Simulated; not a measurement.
# MgTe under changes of volume

One of the cells (26.386 Å³/atom); the others are scaled copies at fixed shape and fractional positions:

```xyz
4
Lattice="4.2143 0.0000 0.0000 -2.1071 3.6497 0.0000 0.0000 0.0000 6.8621" Properties=species:S:1:pos:R:3 pbc="T T T"
Te    2.1071    1.2166    5.1466
Te    0.0000    2.4331    1.7155
Mg    0.0000    0.0000    0.0000
Mg    0.0000    0.0000    3.4311
```

The cell comes from a database or a generator and needn't be the stable form of this composition.

- Program: an electronic-structure code
- Functional: LDA
- Potentials or basis: all-electron LAPW, scalar-relativistic
- Cutoff: 152 eV (chosen from the basis error)
- Basis error allowed: 0.002 eV/atom
- k mesh: 7 × 7 × 4
- Occupations: fermi-dirac, width 0.05 eV
- Spin: no spin polarisation

```tsv
volume (Å³/atom)	energy over the lowest point (meV/atom)	pressure (GPa)	gap on the mesh (eV)
24.803	0.00	0.4	0.99
25.331	0.46	-0.7	0.99
25.859	4.37	-1.7	0.98
26.386	11.38	-2.6	0.98
26.914	?	?	?
27.442	33.40	-4.1	0.97
27.969	47.87	-4.7	0.96
```

Problem. What does the run at 26.914 Å³/atom give?

Solution. Energy over the lowest point 21.15 meV/atom; pressure -3.3 GPa; gap on the mesh 0.97 eV.

Worked out: A Birch-Murnaghan fit of order 3 (a polynomial in V^(-2/3)) to the other rows has its minimum at 25.00 Å³/atom with B0 = V·E''(V) = 53 GPa and B' = 4.2 at fixed shape and positions, which overstates the stiffness. It gives 21.15 meV/atom at 26.914 Å³/atom, against the run's 21.15, and -dE/dV = -3.4 GPa, against -3.3. A straight line through the other rows of the gap, of slope -0.245 eV per unit of ln V, gives 0.97 eV, against the run's 0.97.

Energies are extrapolated to zero smearing.

Caveats: spin-orbit coupling is left out, which moves the levels of the heavy elements; an odd mesh through Γ misses points on the zone boundary, where band edges often lie.

Timing: 7 timed runs behind this (LDA single point; inputs of 4 atoms) took 5.2 to 7 s of wall time each (median 5.5 s), on 2 threads of AMD EPYC 7R43 (Zen 3). Launch command: `dft run input.yaml --threads 2 --pin off --max-ram 6144MiB --backend cpu --events-out ev --progress --plain --runs-dir out`. The hosts were shared, so the times are rough. The program was a development build.
